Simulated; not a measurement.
CsAu (Pm-3m), two-dimensional strain map

Level of theory: DFT PBEsol, scalar-relativistic, plane waves, PAW. The runs took a 420 eV cutoff, a Γ-centred 8×8×8 mesh and Gaussian smearing (0.05 eV). Spin–orbit coupling is left out, which can shift energies with elements as heavy as these. No spin polarisation. Energies are free energies at this smearing, counted from the undisturbed cell; pressure is positive in compression.

The undisturbed cell (relaxed at this level):

```yaml
crystal:
  lattice:
    - [4.16417, 0.00000, 0.00000]
    - [0.00000, 4.16417, 0.00000]
    - [0.00000, 0.00000, 4.16417]
  atoms:
    - { symbol: Cs, position: [0.50000, 0.50000, 0.50000] }
    - { symbol: Au, position: [0.00000, 0.00000, 0.00000] }
```

The cell is strained by p along both x and y and by q along z, fractional coordinates fixed. Points are written (p, q).

Energy above the undisturbed cell in meV/atom (a dash: not computed):

```csv
p \ q,-0.050,-0.025,0.000,0.025,0.050
-0.050,46.5,31.4,20.8,?,12.2
-0.025,?,10.1,4.7,–,–
0.000,–,–,0.0,–,–
```

Question: Fill in the withheld energies.

Answer: (-0.050, 0.025): 14.5; (-0.025, -0.050): 19.4.

Run times: 9 of the runs behind this (PBEsol single point; inputs of 2 atoms) took 2.2 to 4.6 s of wall time each (median 4.3 s), on one thread (processor not recorded). The program was a development build.
